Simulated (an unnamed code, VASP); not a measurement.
# YNi5 in two plane-wave programs, part 2 of 3

Aim: how closely do two programs agree when they are given the same cell, functional and k mesh? The structure shown comes from an earlier run, which isn't shown and may have moved the atoms alone.

VASP 6.6.1 and the unnamed code.

So far: Starting point; the unnamed code: elastic constants, LDA.

**3. VASP: elastic constants, LDA**

Level of this step: LDA, no spin polarisation; plane waves and PAW (Y_sv, Ni) (VASP).

The same cell, functional (in two slightly different forms), mesh and smearing now go to VASP, with its own data sets.

Lines of VASP's logs that name or quote its potential files are left out.

INCAR reads:

```
SYSTEM = YNi5
PREC = Accurate
ENCUT = 600
EDIFF = 1E-08
NELM = 120
ISMEAR = 1
SIGMA = 0.25
LREAL = .FALSE.
ALGO = Normal
GGA = PW92
NBANDS = 37
LASPH = .TRUE.
LORBIT = 11
LWAVE = .FALSE.
LCHARG = .FALSE.
ISIF = 3
IBRION = 6
NFREE = 2
POTIM = 0.015
NSW = 1
GGA_COMPAT = .FALSE.
KPAR = 2
```

POSCAR reads:

```
YNi5
1.0
    4.7574571684      0.0000000000      0.0000000000
   -2.3787285842      4.1200787652      0.0000000000
    0.0000000000      0.0000000000      3.8468569894
Y Ni
1 5
Direct
    0.0000000000      0.0000000000      0.0000000000
    0.5000000000      0.0000000000      0.5000000000
    0.5000000000      0.5000000000      0.5000000000
    0.0000000000      0.5000000000      0.5000000000
    0.3333333333      0.6666666667      0.0000000000
    0.6666666667      0.3333333333      0.0000000000
```

KPOINTS reads:

```
Automatic mesh
0
Gamma
6 6 6
0 0 0
```

PAW data sets: Y_sv and Ni (LDA family, release 64).

Launch:

```console
> mpirun -np 2 vasp_std
```

What it wrote:

```text
[banner, memory and clock lines left out]
running    2 mpi-ranks, on    1 nodes
 distrk:  each k-point on    1 cores,    2 groups
 distr:  one band on    1 cores,    1 groups

 POSCAR found type information on POSCAR Y Ni
 POSCAR found :  2 types and       6 ions
|                                                                             |
|               ----> ADVICE to this user running VASP <----                  |
|                                                                             |
|     You enforced a specific xc type in the INCAR file but a different       |
|     [... a line on the potential file left out ...]
|     I HOPE YOU KNOW WHAT YOU ARE DOING!                                     |
|                                                                             |

 LDA part: xc-table for (Slater(with rela. corr.)+PW92), standard interpolation
 POSCAR, INCAR and KPOINTS ok, starting setup
 FFT: planning ... GRIDC
 FFT: planning ... GRID_SOFT
 FFT: planning ... GRID
 WAVECAR not read
 entering main loop
       N       E                     dE             d eps       ncg     rms          rms(c)
DAV:   1     0.509780218505E+03    0.50978E+03   -0.30846E+04  2072   0.250E+03
DAV:   2    -0.121315751417E+00   -0.50990E+03   -0.49604E+03  2072   0.489E+02
DAV:   3    -0.456586750532E+02   -0.45537E+02   -0.42813E+02  2228   0.173E+02
DAV:   4    -0.480430442228E+02   -0.23844E+01   -0.23637E+01  3323   0.319E+01
DAV:   5    -0.480820205010E+02   -0.38976E-01   -0.38945E-01  2802   0.388E+00    0.552E+01
DAV:   6    -0.512419505694E+02   -0.31599E+01   -0.10273E+02  2251   0.134E+02    0.292E+01
DAV:   7    -0.446520038754E+02    0.65899E+01   -0.58389E+01  2504   0.140E+02    0.246E+01
DAV:   8    -0.432124540292E+02    0.14395E+01   -0.19061E+01  2855   0.968E+01    0.230E+01
DAV:   9    -0.419957543679E+02    0.12167E+01   -0.99423E+00  3016   0.486E+01    0.116E+01
DAV:  10    -0.419127510044E+02    0.83003E-01   -0.12364E+00  2540   0.163E+01    0.625E+00
DAV:  11    -0.419308662989E+02   -0.18115E-01   -0.22378E-01  2381   0.725E+00    0.273E+00
DAV:  12    -0.418992088249E+02    0.31657E-01   -0.12613E-01  2833   0.809E+00    0.848E-01
DAV:  13    -0.418997173824E+02   -0.50856E-03   -0.15495E-02  2254   0.111E+00    0.620E-01
DAV:  14    -0.418992976669E+02    0.41972E-03   -0.23291E-03  2965   0.391E-01    0.136E-01
DAV:  15    -0.418992728048E+02    0.24862E-04   -0.50954E-04  2623   0.244E-01    0.105E-01
DAV:  16    -0.418992014193E+02    0.71385E-04   -0.24413E-04  2883   0.234E-01    0.480E-02
DAV:  17    -0.418992036097E+02   -0.21904E-05   -0.45987E-05  2525   0.746E-02    0.161E-02
DAV:  18    -0.418992032513E+02    0.35835E-06   -0.52757E-06  3088   0.268E-02    0.103E-02
DAV:  19    -0.418992027443E+02    0.50705E-06   -0.42245E-06  3312   0.281E-02    0.779E-03
DAV:  20    -0.418992023898E+02    0.35449E-06   -0.13672E-06  2912   0.233E-02    0.681E-03
DAV:  21    -0.418992023719E+02    0.17939E-07   -0.20633E-07  2356   0.464E-03    0.418E-03
DAV:  22    -0.418992023492E+02    0.22673E-07   -0.95398E-08  3084   0.269E-03    0.791E-04
DAV:  23    -0.418992023486E+02    0.55479E-09   -0.75004E-09  1207   0.133E-03
   1 F= -.41899202E+02 E0= -.41892655E+02  d E =-.196432E-01
[...]
21 F= -.41897463E+02 E0= -.41890911E+02  d E =-.196543E-01
[...]
22 F= -.41897922E+02 E0= -.41891369E+02  d E =-.196581E-01
[...]
23 F= -.41897922E+02 E0= -.41891370E+02  d E =-.196567E-01
[...]
24 F= -.41898489E+02 E0= -.41891947E+02  d E =-.196283E-01
[...]
25 F= -.41898489E+02 E0= -.41891947E+02  d E =-.196283E-01
[...]
26 F= -.41897556E+02 E0= -.41891009E+02  d E =-.196385E-01
 Finite differences progress:
  Degree of freedom:  13/ 13
  Displacement:        1/  2
  Total:              25/ 26
 bond charge predicted
       N       E                     dE             d eps       ncg     rms          rms(c)
DAV:   1    -0.418940591338E+02    0.34964E-02   -0.34738E+00  2516   0.892E+00    0.248E-01
DAV:   2    -0.418985463503E+02   -0.44872E-02   -0.47588E-02  3096   0.245E+00    0.388E-01
DAV:   3    -0.418979145750E+02    0.63178E-03   -0.64100E-03  2739   0.161E+00    0.158E-01
DAV:   4    -0.418978391436E+02    0.75431E-04   -0.16262E-03  3203   0.693E-01    0.173E-01
DAV:   5    -0.418976937082E+02    0.14544E-03   -0.15438E-03  2942   0.890E-01    0.136E-01
DAV:   6    -0.418975678163E+02    0.12589E-03   -0.51294E-04  3313   0.475E-01    0.418E-02
DAV:   7    -0.418975561311E+02    0.11685E-04   -0.79893E-05  3762   0.158E-01    0.146E-02
DAV:   8    -0.418975557366E+02    0.39449E-06   -0.69244E-06  2768   0.296E-02    0.578E-03
DAV:   9    -0.418975555996E+02    0.13704E-06   -0.13072E-06  3649   0.873E-03    0.324E-03
DAV:  10    -0.418975555787E+02    0.20898E-07   -0.19461E-07  2967   0.480E-03    0.175E-03
DAV:  11    -0.418975555818E+02   -0.31587E-08   -0.35827E-08  2084   0.256E-03
  27 F= -.41897556E+02 E0= -.41891009E+02  d E =-.196393E-01
 Finite differences progress:
  Degree of freedom:  13/ 13
  Displacement:        2/  2
  Total:              26/ 26
```

Hardware: 2 MPI ranks of Intel Xeon 6975P-C (Granite Rapids), shared host.

OUTCAR, selected parts (step 3):

```text
ion  position               nearest neighbor table
   1  0.000  0.000  0.000-   5 2.75   6 2.75   5 2.75   6 2.75   6 2.75   5 2.75   3 3.06   4 3.06
                             4 3.06   3 3.06   4 3.06   4 3.06   3 3.06   3 3.06   2 3.06   2 3.06
   2  0.500  0.000  0.500-   5 2.36   6 2.36   5 2.36   6 2.36   3 2.38   4 2.38   3 2.38   4 2.38
                             1 3.06   1 3.06   1 3.06   1 3.06
   3  0.500  0.500  0.500-   5 2.36   6 2.36   5 2.36   6 2.36   2 2.38   2 2.38   4 2.38   4 2.38
                             1 3.06   1 3.06   1 3.06   1 3.06
   4  0.000  0.500  0.500-   5 2.36   6 2.36   5 2.36   6 2.36   2 2.38   2 2.38   3 2.38   3 2.38
                             1 3.06   1 3.06   1 3.06   1 3.06
   5  0.333  0.667  0.000-   2 2.36   2 2.36   4 2.36   4 2.36   3 2.36   3 2.36   6 2.75   1 2.75
                             6 2.75   1 2.75   1 2.75   6 2.75
   6  0.667  0.333  0.000-   2 2.36   2 2.36   4 2.36   4 2.36   3 2.36   3 2.36   5 2.75   1 2.75
                             5 2.75   1 2.75   1 2.75   5 2.75

  LATTYP: Found a hexagonal cell.
 ALAT       =     4.7574571684
 C/A-ratio  =     0.8085951913

 Subroutine GETGRP returns: Found 24 space group operations
 (whereof 24 operations were pure point group operations)

The static configuration has the point symmetry D_6h.

 Found     28 irreducible k-points:

   k-points           NKPTS =     28   k-points in BZ     NKDIM =     28   number of bands    NBANDS=     37

   dimension x,y,z NGX =    40 NGY =   40 NGZ =   32
   dimension x,y,z NGXF=    80 NGYF=   80 NGZF=   64

   ENCUT  =  600.0 eV  44.10 Ry    6.64 a.u.   9.50  9.50  7.68*2*pi/ulx,y,z

   NELECT =      61.0000    total number of electrons

 k-points in reciprocal lattice and weights: Automatic mesh
   0.00000000  0.00000000  0.00000000       0.005
   0.16666667 -0.00000000  0.00000000       0.028
   0.33333333 -0.00000000  0.00000000       0.028
   0.50000000 -0.00000000  0.00000000       0.014
   0.16666667  0.16666667  0.00000000       0.028
   0.33333333  0.16666667  0.00000000       0.056
   0.33333333  0.33333333  0.00000000       0.009
   0.00000000  0.00000000  0.16666667       0.009
   0.16666667 -0.00000000  0.16666667       0.056
[...]
0.33333333  0.16666667  0.50000000       0.056
   0.33333333  0.33333333  0.50000000       0.009

 average (electrostatic) potential at core
       1 -31.5872       2 -83.0598       3 -83.0598       4 -83.0598       5 -82.9221
       6 -82.9217

 E-fermi :   7.9845

 k-point     1 :       0.0000    0.0000    0.0000
  band No.  band energies     occupation
    ...
     23       7.0468      2.00000
     24       7.0468      2.00000
     25       7.1142      2.00001
     26       7.3174      2.00106
     27       7.3174      2.00106
     28       8.1392      0.14339
     29       8.1392      0.14339
     30       8.1896      0.00968
     31       9.3941     -0.00000
     32       9.5525     -0.00000
    ...

 k-point     2 :       0.1667   -0.0000    0.0000
  band No.  band energies     occupation
    ...
     25       7.0988      2.00001
     26       7.2719      2.00042
     27       7.3040      2.00081
     28       7.6600      2.06943
     29       7.8871      1.60693
     30       8.1388      0.14484
     31       8.1834      0.02218
     32       9.4269     -0.00000
     33       9.5443     -0.00000
     34       9.7964     -0.00000
    ...

 k-point     3 :       0.3333   -0.0000    0.0000
  band No.  band energies     occupation
    ...
     26       7.0793      2.00000
     27       7.1836      2.00006
     28       7.2604      2.00033
     29       7.3519      2.00202
     30       7.5021      2.01996
     31       8.1381      0.14717
     32       8.6123     -0.00220
     33       9.6893     -0.00000
     34      10.0709     -0.00000
     35      11.0421     -0.00000
    ...

 Eigenvectors and eigenvalues of the dynamical matrix
 ----------------------------------------------------

   1 f  =   10.368560 THz    65.147581 2PiTHz  345.857921 cm-1    42.880898 meV
             X         Y         Z           dx          dy          dz
      0.000000  0.000000  0.000000    -0.000000   -0.000000    0.000000
      2.378729  0.000000  1.923428     0.000000    0.577350   -0.000000
      1.189364  2.060039  1.923428     0.500000   -0.288675    0.000000
     -1.189364  2.060039  1.923428    -0.500000   -0.288675    0.000000
     -0.000000  2.746719  0.000000     0.000000    0.000000   -0.000000
      2.378729  1.373360  0.000000    -0.000000    0.000000    0.000000

   2 f  =   10.028063 THz    63.008178 2PiTHz  334.500174 cm-1    41.472717 meV
             X         Y         Z           dx          dy          dz
      0.000000  0.000000  0.000000     0.000000   -0.000000   -0.069879
      2.378729  0.000000  1.923428    -0.000000   -0.000000    0.381159
      1.189364  2.060039  1.923428     0.000000   -0.000000    0.381159
     -1.189364  2.060039  1.923428    -0.000000    0.000000    0.381159
     -0.000000  2.746719  0.000000    -0.000000    0.000000   -0.528805
      2.378729  1.373360  0.000000    -0.000000    0.000000   -0.528805

   3 f  =    8.165479 THz    51.305217 2PiTHz  272.371056 cm-1    33.769692 meV
             X         Y         Z           dx          dy          dz
      0.000000  0.000000  0.000000     0.197261   -0.000003    0.000000
      2.378729  0.000000  1.923428    -0.400028   -0.000009   -0.000000
      1.189364  2.060039  1.923428     0.359601   -0.438566   -0.000000
     -1.189364  2.060039  1.923428     0.359588    0.438571    0.000000
     -0.000000  2.746719  0.000000    -0.280860    0.000004   -0.000000
      2.378729  1.373360  0.000000    -0.280860    0.000004    0.000000

   4 f  =    8.165479 THz    51.305217 2PiTHz  272.371056 cm-1    33.769692 meV
             X         Y         Z           dx          dy          dz
      0.000000  0.000000  0.000000     0.000003    0.197261    0.000000
      2.378729  0.000000  1.923428    -0.000006    0.612802    0.000000
      1.189364  2.060039  1.923428    -0.438563   -0.146827   -0.000000
     -1.189364  2.060039  1.923428     0.438574   -0.146814   -0.000000
     -0.000000  2.746719  0.000000    -0.000004   -0.280860    0.000000
      2.378729  1.373360  0.000000    -0.000004   -0.280860   -0.000000

   5 f  =    8.031935 THz    50.466139 2PiTHz  267.916527 cm-1    33.217401 meV
             X         Y         Z           dx          dy          dz
      0.000000  0.000000  0.000000    -0.000000    0.000000   -0.000000
      2.378729  0.000000  1.923428     0.000000    0.000000    0.000000
      1.189364  2.060039  1.923428    -0.000000    0.000000    0.000000
     -1.189364  2.060039  1.923428     0.000000   -0.000000    0.000000
     -0.000000  2.746719  0.000000     0.000000   -0.000000   -0.707107
      2.378729  1.373360  0.000000     0.000000   -0.000000    0.707107

   6 f  =    6.979766 THz    43.855162 2PiTHz  232.819925 cm-1    28.865979 meV
             X         Y         Z           dx          dy          dz
      0.000000  0.000000  0.000000    -0.000000    0.000000   -0.000000
      2.378729  0.000000  1.923428    -0.000000   -0.000000    0.782962
      1.189364  2.060039  1.923428     0.000000    0.000000   -0.592050
     -1.189364  2.060039  1.923428    -0.000000    0.000000   -0.190911
     -0.000000  2.746719  0.000000     0.000000   -0.000000   -0.000000
      2.378729  1.373360  0.000000    -0.000000    0.000000    0.000000

   7 f  =    6.979766 THz    43.855162 2PiTHz  232.819925 cm-1    28.865979 meV
             X         Y         Z           dx          dy          dz
      0.000000  0.000000  0.000000     0.000000    0.000000    0.000000
      2.378729  0.000000  1.923428     0.000000   -0.000000    0.231598
      1.189364  2.060039  1.923428     0.000000    0.000000    0.562266
     -1.189364  2.060039  1.923428     0.000000    0.000000   -0.793864
     -0.000000  2.746719  0.000000     0.000000    0.000000    0.000000
      2.378729  1.373360  0.000000    -0.000000    0.000000    0.000000

   8 f  =    5.829992 THz    36.630920 2PiTHz  194.467603 cm-1    24.110899 meV
             X         Y         Z           dx          dy          dz
      0.000000  0.000000  0.000000    -0.658397   -0.000000   -0.000000
      2.378729  0.000000  1.923428    -0.269742    0.000000   -0.000000
      1.189364  2.060039  1.923428     0.105598   -0.216703   -0.000000
     -1.189364  2.060039  1.923428     0.105598    0.216702    0.000000
     -0.000000  2.746719  0.000000     0.434472    0.000000    0.000000
      2.378729  1.373360  0.000000     0.434472    0.000000    0.000000

   9 f  =    5.829992 THz    36.630920 2PiTHz  194.467603 cm-1    24.110899 meV
             X         Y         Z           dx          dy          dz
      0.000000  0.000000  0.000000    -0.000000    0.658397    0.000000
      2.378729  0.000000  1.923428    -0.000000   -0.230711   -0.000000
      1.189364  2.060039  1.923428     0.216703    0.144628   -0.000000
     -1.189364  2.060039  1.923428    -0.216702    0.144628    0.000000
     -0.000000  2.746719  0.000000     0.000000   -0.434472   -0.000000
      2.378729  1.373360  0.000000     0.000000   -0.434472   -0.000000

  10 f  =    5.119876 THz    32.169133 2PiTHz  170.780697 cm-1    21.174098 meV
             X         Y         Z           dx          dy          dz
      0.000000  0.000000  0.000000     0.000000   -0.000000   -0.000000
      2.378729  0.000000  1.923428    -0.000000    0.000000    0.000000
      1.189364  2.060039  1.923428    -0.000000    0.000000    0.000000
     -1.189364  2.060039  1.923428    -0.000000    0.000000   -0.000000
     -0.000000  2.746719  0.000000    -0.707107   -0.000011    0.000000
      2.378729  1.373360  0.000000     0.707107    0.000011    0.000000

  11 f  =    5.119876 THz    32.169133 2PiTHz  170.780697 cm-1    21.174098 meV
             X         Y         Z           dx          dy          dz
      0.000000  0.000000  0.000000     0.000000    0.000000    0.000000
      2.378729  0.000000  1.923428    -0.000000    0.000000   -0.000000
      1.189364  2.060039  1.923428    -0.000000    0.000000   -0.000000
     -1.189364  2.060039  1.923428     0.000000   -0.000000   -0.000000
     -0.000000  2.746719  0.000000    -0.000011    0.707107   -0.000000
      2.378729  1.373360  0.000000     0.000011   -0.707107   -0.000000

  12 f  =    4.521652 THz    28.410379 2PiTHz  150.826083 cm-1    18.700043 meV
             X         Y         Z           dx          dy          dz
      0.000000  0.000000  0.000000     0.543240   -0.000001   -0.000000
      2.378729  0.000000  1.923428    -0.529467    0.000000    0.000000
      1.189364  2.060039  1.923428    -0.350321   -0.103429    0.000000
     -1.189364  2.060039  1.923428    -0.350322    0.103431   -0.000000
     -0.000000  2.746719  0.000000     0.280810   -0.000000   -0.000000
      2.378729  1.373360  0.000000     0.280810   -0.000000    0.000000

  13 f  =    4.521652 THz    28.410379 2PiTHz  150.826083 cm-1    18.700043 meV
             X         Y         Z           dx          dy          dz
      0.000000  0.000000  0.000000     0.000001    0.543240   -0.000000
      2.378729  0.000000  1.923428    -0.000001   -0.290606    0.000000
      1.189364  2.060039  1.923428    -0.103430   -0.469752    0.000000
     -1.189364  2.060039  1.923428     0.103429   -0.469752    0.000000
     -0.000000  2.746719  0.000000     0.000000    0.280810    0.000000
      2.378729  1.373360  0.000000     0.000000    0.280810    0.000000
    [... 43 further lines ...]
     -0.000000  2.746719  0.000000    -0.000000    0.000000   -0.391402
      2.378729  1.373360  0.000000    -0.000000    0.000000   -0.391402

 ELASTIC MODULI CONTR FROM IONIC RELAXATION (kBar)
 Direction    XX          YY          ZZ          XY          YZ          ZX
 --------------------------------------------------------------------------------
 XX         -23.2535     23.2535      0.0000      0.0000      0.0000      0.0000
 YY          23.2535    -23.2535      0.0000     -0.0000      0.0000      0.0000
 ZZ           0.0000      0.0000      0.0000      0.0000      0.0000      0.0000
 XY           0.0000     -0.0000      0.0000    -23.2535      0.0000      0.0000
 YZ           0.0000      0.0000      0.0000      0.0000      0.0000      0.0000
 ZX           0.0000      0.0000      0.0000      0.0000      0.0000      0.0000
 --------------------------------------------------------------------------------

 TOTAL ELASTIC MODULI (kBar)
 Direction    XX          YY          ZZ          XY          YZ          ZX
 --------------------------------------------------------------------------------
 XX        2810.5700   1374.4199   1268.0855      0.0000      0.0000     -0.0000
 YY        1374.4199   2810.5700   1268.0855     -0.0000     -0.0000      0.0000
 ZZ        1268.0855   1268.0855   3383.9981      0.0000      0.0000      0.0000
 XY           0.0000     -0.0000      0.0000    718.0750      0.0000      0.0000
 YZ           0.0000      0.0000      0.0000      0.0000    866.8432      0.0000
 ZX          -0.0000      0.0000      0.0000      0.0000      0.0000    866.8434
 --------------------------------------------------------------------------------

 total charge
# of ion       s       p       d       f       tot
--------------------------------------------------
    1        2.236   6.473   1.104   0.068   9.880
    2        0.570   0.533   8.376   0.000   9.480
    3        0.570   0.533   8.376   0.000   9.480
    4        0.570   0.533   8.376   0.000   9.480
    5        0.567   0.510   8.425   0.000   9.502
    6        0.567   0.510   8.425   0.000   9.502
--------------------------------------------------
tot          5.080   9.092  43.083   0.068  57.322

[... 1 further part left out ...]
```

CONTCAR:

```
YNi5
   1.00000000000000
     4.7574571684000002    0.0000000000000000    0.0000000000000000
    -2.3787285842000001    4.1200787651999997    0.0000000000000000
     0.0000000000000000    0.0000000000000000    3.8468569894000000
  Y               Ni
     1     5
Direct
     0.0000000000000000    0.0000000000000000    0.0000000000000000
     0.5000000000000000    0.0000000000000000    0.5000000000000000
     0.5000000000000000    0.5000000000000000    0.5000000000000000
     0.0000000000000000    0.5000000000000000    0.5000000000000000
     0.3333333332999970    0.6666666667000030   -0.0038992871430709
     0.6666666667000030    0.3333333332999970    0.0000000000000000
```

This run has no spin polarisation, so a moment on Ni, if there is one, isn't seen. Its electron count is odd, so without a moment it is a metal by construction. The k-mesh is coarse for a metal.

Levels, forces or a CONTCAR printed for this step are those of its last displaced cell, not of the structure at rest.

(Continued in part 3 of 3.)

[Lines on the potential files, build, host, timing and source positions are cut from VASP's logs without a mark.]

[Logs are printed without paths, hosts, clocks, repeated set-up lines and the standing remarks that a program may print on its own settings, such as how far it seeks lower states.]

[Hosts, paths, dates, database ids (printed as entryN), source tags and the programs' standing remarks are cut or masked in the printed files.]

[VASP runs that did not converge can be left out without a line of their own.]
